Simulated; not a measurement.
## AlN with an N vacancy: Gradients around a point defect

Defect: an N vacancy, cell charge +1, 47 atoms; a supercell of AlN (wurtzite type, P6_3mc) built from a COD entry, with the ions relaxed around the defect (PBE).

```yaml
crystal:
  lattice:
    - [9.33000, 0.00000, 0.00000]
    - [-3.11000, 5.38668, 0.00000]
    - [0.00000, 0.00000, 9.96000]
  atoms:
    - { symbol: Al, position: [0.22220, 0.16661, 0.99250] }
    - { symbol: Al, position: [0.22228, 0.16669, 0.50151] }
    - { symbol: Al, position: [0.22388, 0.66795, 0.99940] }
    - { symbol: Al, position: [0.22324, 0.66746, 0.50047] }
    - { symbol: Al, position: [0.55603, 0.16576, 0.99927] }
    - { symbol: Al, position: [0.55588, 0.16643, 0.50052] }
    - { symbol: Al, position: [0.55581, 0.66808, 0.99931] }
    - { symbol: Al, position: [0.55546, 0.66704, 0.50064] }
    - { symbol: Al, position: [0.88757, 0.16533, 0.99936] }
    - { symbol: Al, position: [0.88814, 0.16569, 0.50042] }
    - { symbol: Al, position: [0.88760, 0.66606, 0.99946] }
    - { symbol: Al, position: [0.88833, 0.66667, 0.50052] }
    - { symbol: Al, position: [0.10890, 0.33554, 0.25074] }
    - { symbol: Al, position: [0.11064, 0.33334, 0.74980] }
    - { symbol: Al, position: [0.10918, 0.82823, 0.25079] }
    - { symbol: Al, position: [0.11073, 0.83268, 0.74984] }
    - { symbol: Al, position: [0.44869, 0.33641, 0.25096] }
    - { symbol: Al, position: [0.44496, 0.33368, 0.74991] }
    - { symbol: Al, position: [0.44521, 0.83388, 0.25149] }
    - { symbol: Al, position: [0.44465, 0.83350, 0.74958] }
    - { symbol: Al, position: [0.77808, 0.33386, 0.25064] }
    - { symbol: Al, position: [0.77788, 0.33349, 0.74989] }
    - { symbol: Al, position: [0.77733, 0.83275, 0.25095] }
    - { symbol: Al, position: [0.77773, 0.83322, 0.74978] }
    - { symbol: N, position: [0.22218, 0.16665, 0.69237] }
    - { symbol: N, position: [0.22336, 0.66755, 0.19054] }
    - { symbol: N, position: [0.22165, 0.66622, 0.69128] }
    - { symbol: N, position: [0.55459, 0.16600, 0.19057] }
    - { symbol: N, position: [0.55548, 0.16718, 0.69116] }
    - { symbol: N, position: [0.55395, 0.66528, 0.19056] }
    - { symbol: N, position: [0.55527, 0.66587, 0.69119] }
    - { symbol: N, position: [0.88926, 0.16561, 0.19059] }
    - { symbol: N, position: [0.88921, 0.16690, 0.69115] }
    - { symbol: N, position: [0.88982, 0.66879, 0.19062] }
    - { symbol: N, position: [0.88941, 0.66708, 0.69121] }
    - { symbol: N, position: [0.11189, 0.33260, 0.43957] }
    - { symbol: N, position: [0.11121, 0.33344, 0.94318] }
    - { symbol: N, position: [0.11198, 0.83530, 0.43961] }
    - { symbol: N, position: [0.11122, 0.83338, 0.94315] }
    - { symbol: N, position: [0.44287, 0.33203, 0.43971] }
    - { symbol: N, position: [0.44411, 0.33299, 0.94306] }
    - { symbol: N, position: [0.44460, 0.83353, 0.44129] }
    - { symbol: N, position: [0.44452, 0.83345, 0.94063] }
    - { symbol: N, position: [0.77811, 0.33380, 0.44067] }
    - { symbol: N, position: [0.77793, 0.33355, 0.94127] }
    - { symbol: N, position: [0.77730, 0.83276, 0.44096] }
    - { symbol: N, position: [0.77748, 0.83302, 0.94095] }
```

Sites (sets of like atoms) are named by element and the number of their first atom in this list.

The vacancy sits at fractional position (0.2222, 0.1667, 0.1910).

Computed with an electronic-structure code: DFT, PBE, plane waves and PAW (field gradients read without the response of the frozen cores, which leaves them typically 4 to 6 % off), scalar-relativistic, 420 eV cutoff, Γ-centred 3×4×3 k-points, Fermi–Dirac smearing 0.01 eV, cell charge +1.

V_zz is the principal component of the electric field gradient with the largest magnitude, η = (V_xx − V_yy)/V_zz and C_Q = eQV_zz/h.

Moments used: Q(27Al) = 146.6 mb; Q(14N) = 20.44 mb.

Problem. List the sites by distance from the defect with their parameters.

Solution. The run is not spin-polarised.

```json
{"site": "Al15", "atoms alike": "1", "distance (Å)": "1.92", "to the next image (Å)": "4.77", "V_zz (10²¹ V/m²)": "3.69", "η": "0.16", "C_Q (MHz)": "13.1"}
{"site": "Al13", "atoms alike": "1", "distance (Å)": "1.92", "to the next image (Å)": "4.77", "V_zz (10²¹ V/m²)": "3.69", "η": "0.15", "C_Q (MHz)": "13.1"}
{"site": "Al17", "atoms alike": "1", "distance (Å)": "1.92", "to the next image (Å)": "6.47", "V_zz (10²¹ V/m²)": "3.95", "η": "0.15", "C_Q (MHz)": "14.0"}
{"site": "Al1", "atoms alike": "1", "distance (Å)": "1.98", "to the next image (Å)": "6.53", "V_zz (10²¹ V/m²)": "5.02", "η": "0.01", "C_Q (MHz)": "17.8"}
{"site": "N41", "atoms alike": "1", "distance (Å)": "3.05", "to the next image (Å)": "6.93", "V_zz (10²¹ V/m²)": "0.94", "η": "0.07", "C_Q (MHz)": "0.466"}
{"site": "N40", "atoms alike": "1", "distance (Å)": "3.05", "to the next image (Å)": "6.93", "V_zz (10²¹ V/m²)": "0.90", "η": "0.04", "C_Q (MHz)": "0.443"}
{"site": "N37", "atoms alike": "1", "distance (Å)": "3.05", "to the next image (Å)": "5.35", "V_zz (10²¹ V/m²)": "0.96", "η": "0.08", "C_Q (MHz)": "0.477"}
{"site": "N36", "atoms alike": "1", "distance (Å)": "3.05", "to the next image (Å)": "5.36", "V_zz (10²¹ V/m²)": "0.89", "η": "0.07", "C_Q (MHz)": "0.440"}
{"site": "N39", "atoms alike": "1", "distance (Å)": "3.05", "to the next image (Å)": "5.35", "V_zz (10²¹ V/m²)": "0.96", "η": "0.09", "C_Q (MHz)": "0.475"}
{"site": "N27", "atoms alike": "1", "distance (Å)": "5.87", "to the next image (Å)": "5.87", "V_zz (10²¹ V/m²)": "0.23", "η": "0.27", "C_Q (MHz)": "0.113"}
{"site": "Al22", "atoms alike": "1", "distance (Å)": "6.47", "to the next image (Å)": "6.47", "V_zz (10²¹ V/m²)": "0.57", "η": "0.06", "C_Q (MHz)": "2.01"}
```

The nearest sites are listed, then the nearest (where missing) and the farthest of each element: 11 of 47 sites, with |V_zz| up to 1.56 on the others.

In the pure host the sites of Al and N aren't cubic and carry a gradient already, which isn't given here, so their values aren't the defect's effect alone.

The defect repeats with the cell of 47 atoms, so it feels its images. N27 and Al22 lie about as near to a second image as to the first, so V_zz and η there (zeros too) aren't those beside a lone defect. The shape of the repeated cell lowers the symmetry of the defect's site from 3m to 1, so η and the spread among like neighbours partly reflect the cell. A uniform background compensates the cell's charge. The cell keeps the host's lattice, and with the defect in it the PBE pressure is 6 GPa (in a charged cell this depends on the convention for the mean potential).

The run behind this (47 atoms in its input) took 1.8 min of wall time on 4 threads of Intel Xeon Platinum 8375C (Ice Lake), with a peak memory of 2.4 GiB. The command was `dft run input.yaml --threads 4 --pin off --max-ram 8192MiB --backend cpu --events-out ev --progress --plain --runs-dir out`. The machine was shared with other jobs. The program was a development build.
